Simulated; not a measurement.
YSb:

```
Sb Y
1.0
     0.00000    3.09500    3.09500
     3.09500    0.00000    3.09500
     3.09500    3.09500    0.00000
Sb Y
1 1
Direct
  0.00000 0.00000 0.00000
  0.50000 0.50000 0.50000
```

Program: an electronic-structure code. Alike in all runs: no spin polarisation; cell as given. Hardware: 1 thread of Arm Neoverse V2, with other jobs on the host.

**Question.** Order these runs on this cell by their wall time, lowest first.
A. task projected density of states; level PBE0; potentials or basis JTH PAW; k mesh 4 × 4 × 4; cutoff (eV) 1950; smearing fermi-dirac 0.1 eV; mesh quality coarse
B. task atomic charges; level PBEsol+U; potentials or basis PseudoDojo standard (PBEsol files); U Y d U = 8 eV; k mesh 8 × 8 × 8; cutoff (eV) 1088; smearing fermi-dirac 0.1 eV; hubbard projectors ortho-atomic; double counting fll (the default); mesh quality not flagged
C. task electric field gradients; level LDA; potentials or basis JTH PAW LDA; k mesh 8 × 8 × 8; cutoff (eV) 1950; smearing gaussian 0.025 eV; mesh quality not flagged

**Answer.** B (6 s), C (14 s), A (400 s).

Caveats: some runs use coarse meshes; spin-orbit coupling is left out, which moves the levels of the heavy elements (some runs); the U is typed as a test and isn't derived for this compound (some runs).

Not every run made on this cell is shown here.
